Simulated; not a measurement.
YbAg: frozen-core PAW against all-electron methods

```yaml
crystal:
  lattice:
    - [3.64380, 0.00000, 0.00000]
    - [0.00000, 3.64380, 0.00000]
    - [0.00000, 0.00000, 3.64380]
  atoms:
    - { symbol: Yb, position: [0.50000, 0.50000, 0.50000] }
    - { symbol: Ag, position: [0.00000, 0.00000, 0.00000] }
```

Atom numbers follow the list: Yb1, Ag2.

Conventional cell: a = 3.644 Å, b = 3.644 Å, c = 3.644 Å, α = 90.00°, β = 90.00°, γ = 90.00°. Around Yb (atom 1) lie 8 Ag at 3.16 Å. Ag (atom 2) is surrounded by 8 Yb at 3.16 Å.

Structure from Materials Project entry mp-2266 (possibly hypothetical), not relaxed further.

Where the f shell is localised, expect the real compound to differ from this run without U.

No spin–orbit coupling, which matters for the heavy atoms here.

Levels of theory: DFT, r2SCAN, PAW with the program's default frozen-core files, scalar-relativistic; DFT, r2SCAN, all-electron LAPW, scalar-relativistic.

For PAW: a Γ-centred 10×10×10 k mesh, Fermi–Dirac smearing of 0.05 eV, cutoff 500 eV, no spin polarisation; the PAW files were made with PBE, and the program remakes their frozen cores for this functional. LAPW targets a basis error of 1 meV/atom. The runs share mesh, smearing and spin set-up. Plane-wave (PAW) pressures include the program's estimate of the Pulay term.

Stress and pressure are positive in compression.

Levels count from the Fermi level.

PAW results:

```tsv
quantity	PAW
pressure (GPa)	-1.14
highest filled level at X (eV)	-0.302
lowest empty level at X (eV)	1.765
highest filled level at M (eV)	-0.288
lowest empty level at M (eV)	0.606
highest filled level at R (eV)	-0.299
lowest empty level at R (eV)	2.643
```

Task: What does LAPW (all electrons) give for the same quantities?

Result: 
```csv
quantity,LAPW
pressure (GPa),-1.14
highest filled level at X (eV),-0.302
lowest empty level at X (eV),1.768
highest filled level at M (eV),-0.288
lowest empty level at M (eV),0.604
highest filled level at R (eV),-0.298
lowest empty level at R (eV),2.647
```

Time and hardware: of two timed runs behind this (inputs of 2 atoms), the shorter needed 9 s of wall time and the longer 15 s, on one thread (processor not recorded). Launch command: `dft run input.yaml --threads 1 --pin off --max-ram 3072MiB --backend cpu --events-out ev --progress --plain --runs-dir out`. The program was a development build.
